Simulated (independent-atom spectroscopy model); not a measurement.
**Electron backscattering and penetration of NbGa₃**

Material: NbGa₃, density 8.01 g/cm³ (from a cell in the Crystallography Open Database). Monte Carlo simulation with 6000 electron tracks, free-atom Dirac elastic cross sections and the Joy-Luo stopping power; no straggling, secondaries or channelling.

Beam tilt 70° from the normal.

```csv
beam (keV),backscatter coefficient,mean exit energy / beam energy,depth holding 99 % of tracks (nm),median deposition depth (nm),radius holding 90 % of exits (nm)
5,0.60,0.79,110,25,69
10,0.60,0.82,330,81,190
15,0.61,0.82,620,160,370
```

Run: 0.64 s of CPU time on 1 thread of Intel(R) Xeon(R) Processor @ 2.60GHz (shared host), peak memory 0.87 GiB.
